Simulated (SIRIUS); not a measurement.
**MgSe under changes of volume**

One of the cells (26.693 Å³/atom); the others are scaled copies at fixed shape and fractional positions:

```
Se Mg
1.0
     0.00000    2.98859    2.98859
     2.98859    0.00000    2.98859
     2.98859    2.98859    0.00000
Se Mg
1 1
Cartesian
  4.4829 4.4829 4.4829
  0.0000 0.0000 0.0000
```

The cell comes from a database or a generator and needn't be the stable form of this composition.

| Property | Result |
| --- | --- |
| Program | SIRIUS 7.10.0 |
| Functional | PBE |
| Potentials or basis | PseudoDojo 0.4.1 PBE standard (scalar relativistic) |
| Cutoff | 1177 eV |
| Density cutoff | 4707 eV |
| k mesh | 8 × 8 × 8 |
| Occupations | fermi-dirac, width 0.05 eV |
| Spin | no spin polarisation |

```csv
volume (Å³/atom),energy over the lowest point (meV/atom),pressure (GPa),gap on the mesh (eV)
24.600,33.62,5.0,2.93
25.123,19.54,3.7,2.83
25.646,9.50,2.5,2.74
26.693,?,?,?
27.216,0.00,-0.4,2.49
27.740,2.65,-1.2,2.41
```

Question: What does the run at 26.693 Å³/atom give?

Answer: Energy over the lowest point 0.06 meV/atom; pressure 0.5 GPa; gap on the mesh 2.57 eV.

Worked out: A Birch-Murnaghan fit of order 3 (a polynomial in V^(-2/3)) to the other rows has its minimum at 26.96 Å³/atom with B0 = V·E''(V) = 45 GPa and B' = 4.1. It gives 0.06 meV/atom at 26.693 Å³/atom, against the run's 0.06, and -dE/dV = 0.5 GPa, against 0.5. A straight line through the other rows of the gap, of slope -4.3 eV per unit of ln V, gives 2.57 eV, against the run's 2.57.

Energies are extrapolated to zero smearing.

A mesh can miss the band edges. Spin-orbit coupling on Se is left out.

Timing: 6 timed runs behind this (PBE single point; inputs of 2 atoms) took 52 to 57 s of wall time each (median 55 s), on one thread of Arm Neoverse V2. The hosts were shared with other jobs.
